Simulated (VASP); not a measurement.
# A VASP 6.6.1 single-point calculation on Cu3N

INCAR

```
NSW = 0
EDIFF = 1E-7
LREAL = .FALSE.
PREC = Accurate
IBRION = -1
LWAVE = .FALSE.
NBANDS = 27
GGA = PE
NELM = 87
ISMEAR = -1
ISIF = 2
LASPH = .TRUE.
SIGMA = 0.02
LCHARG = .FALSE.
ENCUT = 60
```

KPOINTS

```
KPOINTS created by Atomic Simulation Environment
0
Gamma
6 6 6
0 0 0
```

POSCAR

```
Cu N
 1.0000000000000000
     3.7893700816842903    0.0000000000000000   -0.0000000000000000
    -0.0000000000000000    3.7893700816842903    0.0000000000000000
     0.0000000000000000    0.0000000000000000    3.7893700816842903
 Cu  N
   3   1
Cartesian
  1.8946850408421452 -0.0000000000000000 -0.0000000000000000
  0.0000000000000000  1.8946850408421452 -0.0000000000000000
  0.0000000000000000  0.0000000000000000  1.8946850408421452
 -0.0000000000000000  0.0000000000000000 -0.0000000000000000
```

The recommended PBE PAW datasets give the neutral cell 38 valence electrons.

Command

```
mpirun -np 1 vasp_std
```

Task: How does this run end, and what does it give?

Result: VASP stopped with an error.

OSZICAR

```
N       E                     dE             d eps       ncg     rms          rms(c)
DAV:   1     0.132151491846E+03    0.13215E+03   -0.23354E+03  1288   0.193E+02
DAV:   2     0.110550753267E+03   -0.21601E+02   -0.21171E+02  1236   0.531E+01
DAV:   3     0.110384578808E+03   -0.16617E+00   -0.16599E+00  1203   0.414E+00
DAV:   4     0.110384494043E+03   -0.84765E-04   -0.84759E-04  1165   0.729E-02
DAV:   5     0.110384493854E+03   -0.18874E-06   -0.18484E-06  1004   0.187E-03    0.143E+02
DAV:   6     0.991861750585E+03    0.88148E+03   -0.50140E+02  1191   0.895E+01    0.890E+01
DAV:   7     0.127965601735E+04    0.28779E+03   -0.25727E+02  1265   0.813E+01    0.683E+01
DAV:   8     0.757088786165E+03   -0.52257E+03   -0.54005E+03  1243   0.229E+01    0.314E+01
DAV:   9     0.128893590336E+04    0.53185E+03   -0.67481E+01  1231   0.395E+00    0.390E+00
DAV:  10     0.123751333653E+04   -0.51423E+02   -0.39430E+02  1210   0.191E+00    0.196E-01
DAV:  11     0.108531171152E+04   -0.15220E+03   -0.20960E+03  1211   0.143E+00    0.173E-01
DAV:  12     0.125736057251E+04    0.17205E+03   -0.39268E+02  1202   0.175E+00    0.307E-01
```

Standard output (part)

```
...
  1.157469630118763E-003
 WARNING: Sub-Space-Matrix is not hermitian in DAV           23
  1.403846932948755E-003
 WARNING: Sub-Space-Matrix is not hermitian in DAV           24
  6.124657380223611E-004
 WARNING: Sub-Space-Matrix is not hermitian in DAV           28
  4.055155481158764E-004
 WARNING: Sub-Space-Matrix is not hermitian in DAV           29
  1.119972444214310E-003
 WARNING: Sub-Space-Matrix is not hermitian in DAV           30
  1.107269133519896E-003
 WARNING: Sub-Space-Matrix is not hermitian in DAV           31
  4.740399803097135E-004
 WARNING: Sub-Space-Matrix is not hermitian in DAV           32
  4.290061433400178E-004
 WARNING: Sub-Space-Matrix is not hermitian in DAV           38
  9.028980110441415E-004
 WARNING: Sub-Space-Matrix is not hermitian in DAV            3
  1.168449463668689E-004
 WARNING: Sub-Space-Matrix is not hermitian in DAV            4
  3.369360347241913E-003
 WARNING: Sub-Space-Matrix is not hermitian in DAV            5
 -5.441125083437129E-003
 WARNING: Sub-Space-Matrix is not hermitian in DAV            6
  2.494977536857097E-002
 WARNING: Sub-Space-Matrix is not hermitian in DAV            7
  1.480011916552230E-002
 WARNING: Sub-Space-Matrix is not hermitian in DAV            8
 -1.402539387101985E-003
 WARNING: Sub-Space-Matrix is not hermitian in DAV            9
  2.919937107469372E-002
 the old and the new charge density differ
 old charge density:    38.02757 new   38.01354
    0.390E+00
 WARNING: Sub-Space-Matrix is not hermitian in DAV            1
 -1.892327443497689E-003
 WARNING: Sub-Space-Matrix is not hermitian in DAV            2
 -1.647905416598220E-002
 WARNING: Sub-Space-Matrix is not hermitian in DAV            3
  3.101500523186090E-002
 WARNING: Sub-Space-Matrix is not hermitian in DAV            4
  4.709579339967148E-003
 WARNING: Sub-Space-Matrix is not hermitian in DAV            5
  6.743178202737227E-004
 WARNING: Sub-Space-Matrix is not hermitian in DAV
```

The fault: cutoff far too low.

The VASP run behind this (4 atoms in its input) lasted 3.3 s of wall time on one MPI rank of Intel Xeon Platinum 8488C. The host was shared, so the time is rough.
